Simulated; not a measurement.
HgS:

```
Hg S
1.0
     0.00000    2.79076    2.79076
     2.79076    0.00000    2.79076
     2.79076    2.79076    0.00000
Hg S
1 1
Direct
  0.00000 0.00000 0.00000
  0.50000 0.50000 0.50000
```

Measurements of this composition are mostly on another form, of space group No. 152.

Base run:

```yaml
Program: an electronic-structure code
Functional: r2SCAN
Potentials_or_basis: all-electron LAPW, scalar-relativistic
Cutoff: 202 eV (chosen from the basis error)
Basis_error_allowed: 0.001 eV/atom
k_mesh: 8 × 8 × 8
Occupations: fermi-dirac, width 0.05 eV
Spin: no spin polarisation
```

Its results: pressure -2.5 GPa.

Problem. After a change of settings the same cell gave: pressure -4.9 GPa. Which change was it?
A. functional from r2SCAN to RPBE
B. functional from r2SCAN to PBEsol
C. functional from r2SCAN to BLYP

Solution. B.

Runs at the PBE level aren't shown here.

Timing: 4 timed runs behind this (inputs of 2 atoms) took 8.5 to 12 s of wall time each, on one thread of Arm Neoverse V2. The hosts were shared, so the times are rough. The program was a development build.
